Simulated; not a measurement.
Debugging a check of PAW against all-electron LAPW of P, space group R-3m (the DFT code, driven from Python).

Interactive session:
```pycon
>>> import dft as az
>>> import numpy as np
>>> def count_gap(report):
...     # lowest empty less highest filled band, counting bands; zero where they overlap
...     return max(report.get("gap_by_band_count_ev") or 0.0, 0.0)
...
>>> crystal = (
...     az.Lattice.from_parameters(3.45145, 3.45145, 9.38904, alpha=90, beta=90, gamma=120)
...     .space_group(166)
...     .atom("P", [1 / 3, 2 / 3, 0.893747])
...     .primitive()
... )
>>> [site.symbol for site in crystal.resolved().sites]
['P', 'P']
>>> setup = (
...     crystal.calculation()
...     .kpoints(6)
...     .functional("pbesol")
...     .occupations(az.OccupationsMethod.FIXED)
...     .stress()
...     .forces()
...     .band_table()
... )
>>> variants = {
...     "PAW": setup.pseudopotentials("paw"),
...     "LAPW": setup.pseudopotentials("all_electron", lapw=True),
... }
>>> # totals differ by the cores that each treatment holds, so compare what does not depend on them
>>> rows = []
>>> for label, variant in variants.items():
...     rep = variant.run().report
...     levels = np.array(rep["eigenvalues_ev"][0]) - rep["fermi_energy_ev"]
...     print(label, "levels at the first k-point near E_F:", np.round(levels[np.abs(levels) < 5], 3))
...     rows.append((label, rep["n_electrons"], np.trace(rep["stress_gpa"]) / 3, count_gap(rep)))
...
DeckWarning: basis.ecutwfc = 420 eV, auto-derived from the records' recommended cutoffs: set by P (normal level)
RunWarning: iter 1: σ=0 fill of 5 bands saw a band overlap (occupied 10.6304 eV > unoccupied 9.8807 eV) — on an unconverged iterate often a transient of an unconverged empty band; one that stands at the close is told there (band_overlap_at_count); if the run fails to converge, the spectrum is likely genuinely metallic [...]
RunWarning: a fill by count may have filled part of one level: at k-index 31 the highest filled band, 10.001166 eV, and the lowest empty band, 10.001166 eV, stand 9.166e-13 eV apart, within the solve's uncertainty, 3.162e-4 eV. If they are one level, whatever splits it, however little, can move the result. A smearing [...]
RunWarning: the bands overlap at the fill by count (5 filled at each k-point of a channel): the highest filled level, 10.626064 eV at k-index 14, stands 0.7455 eV over the lowest empty one, 9.880546 eV at k-index 3, so that a fill of the lowest levels lies lower and no gap is reported. A metal, or a carrier in a [...]
PAW levels at the first k-point near E_F: [-4.062 -3.627 -3.359 -3.359  0.821  2.131  2.131]
LAPW levels at the first k-point near E_F: [-4.069 -3.627 -3.357 -3.357  0.831  2.134  2.134]
>>> print("     treatment  electrons in bands           P GPa  gap by band count eV")
     treatment  electrons in bands           P GPa  gap by band count eV
>>> for row in rows:
...     print(f"{str(row[0]):>14s}  {row[1]:18.1f}  {row[2]:14.3f}  {row[3]:20.3f}")
...
           PAW                10.0          -1.248                 0.000
          LAPW                26.0          -1.224                 0.000
```

The session ran to its end, but the result can't be trusted. Why?

The fault: fixed occupations, though the bands overlap at this level of theory. The correction:

```diff
--- before
+++ after
@@
     .functional("pbesol")
-    .occupations(az.OccupationsMethod.FIXED)
+    .occupations("fermi_dirac", width=0.1)
     .stress()
```

At the Python prompt:
```pycon
[earlier lines as before]
>>> setup = (
...     crystal.calculation()
...     .kpoints(6)
...     .functional("pbesol")
...     .occupations("fermi_dirac", width=0.1)
...     .stress()
...     .forces()
...     .band_table()
... )
>>> variants = {
...     "PAW": setup.pseudopotentials("paw"),
...     "LAPW": setup.pseudopotentials("all_electron", lapw=True),
... }
>>> # totals differ by the cores that each treatment holds, so compare what does not depend on them
>>> rows = []
>>> for label, variant in variants.items():
...     rep = variant.run().report
...     levels = np.array(rep["eigenvalues_ev"][0]) - rep["fermi_energy_ev"]
...     print(label, "levels at the first k-point near E_F:", np.round(levels[np.abs(levels) < 5], 3))
...     rows.append((label, rep["n_electrons"], np.trace(rep["stress_gpa"]) / 3, count_gap(rep)))
...
DeckWarning: basis.ecutwfc = 420 eV, auto-derived from the records' recommended cutoffs: set by P (normal level)
PAW levels at the first k-point near E_F: [-3.606 -3.171 -2.894 -2.894  1.284  2.601  2.601]
LAPW levels at the first k-point near E_F: [-3.615 -3.173 -2.894 -2.894  1.292  2.602  2.602]
>>> print("     treatment  electrons in bands           P GPa  gap by band count eV")
     treatment  electrons in bands           P GPa  gap by band count eV
>>> for row in rows:
...     print(f"{str(row[0]):>14s}  {row[1]:18.1f}  {row[2]:14.3f}  {row[3]:20.3f}")
...
           PAW                10.0          -1.916                 0.000
          LAPW                26.0          -1.902                 0.000
```

Reading the output:
- The computed bands are complete only to about 3.9 eV above the Fermi level.
- For a metal this k-point mesh is coarse: on a finer one energies can move by several to tens of meV an atom and pressures by half a GPa or more, differences at one mesh by less.
- A gap by band count of zero or less means overlapping bands, a metal.
- This isn't the structure that P takes at ambient conditions.
- Gaps and levels are Kohn-Sham values on a finite set of k-points.
- Warnings are shown shortened and without file and line.
- Pressure is positive in compression; the treatments may keep other shells as core, so totals and counts of electrons can differ.
- Finished in 6 s on 1 thread of Intel(R) Xeon(R) Platinum 8259CL CPU @ 2.50GHz (Skylake/Cascade Lake) (shared host), peak memory 0.43 GiB.

(A comment or docstring line of the script was reworded after the run, the code is as it ran; lines on the test bed's own set-up are left out of the output.)
